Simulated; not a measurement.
**AlGaN$_{2}$ (P-4m2) at 3 levels of theory**

One geometry, relaxed with PBE; plane waves with PAW potentials, scalar-relativistic. No spin polarisation. Gaps are the least over mesh and band path; pressure is positive in compression, and isn't given for hybrids.

```cif
data_structure
_symmetry_space_group_name_H-M 'P-4m2'
_symmetry_Int_Tables_number 115
_cell_length_a 3.1683
_cell_length_b 3.1683
_cell_length_c 4.4630
_cell_angle_alpha 90.000
_cell_angle_beta 90.000
_cell_angle_gamma 90.000
_cell_volume 44.80
loop_
_atom_site_label
_atom_site_type_symbol
_atom_site_symmetry_multiplicity
_atom_site_Wyckoff_symbol
_atom_site_fract_x
_atom_site_fract_y
_atom_site_fract_z
_atom_site_occupancy
Al1 Al 1 c 0.50000 0.50000 0.50000 1
Ga1 Ga 1 a 0.00000 0.00000 0.00000 1
N1 N 2 g 0.50000 0.00000 0.73827 1
```

| level | cutoff (eV) | k mesh | gap (eV) | pressure (GPa) |
| --- | --- | --- | --- | --- |
| PBE | 420 | 8×8×6 | 2.65 | 0.0 |
| r2SCAN | 500 | 8×8×6 | 3.15 | -5.4 |
| HSE06 | 420 | 6×6×4 | 3.93 | - |

It was relaxed from a Materials Project cell.

Wall time of the runs with 4 atoms in the input, where recorded: PBE cell relaxation, 11 s; PBE single point, 37 s; r2SCAN single point, 52 s; HSE06 single point, 4 min. They ran on one thread of Intel Xeon 6975P-C (Granite Rapids). This isn't a like-for-like benchmark. The hosts were shared, so the times are rough. The program was a development build.
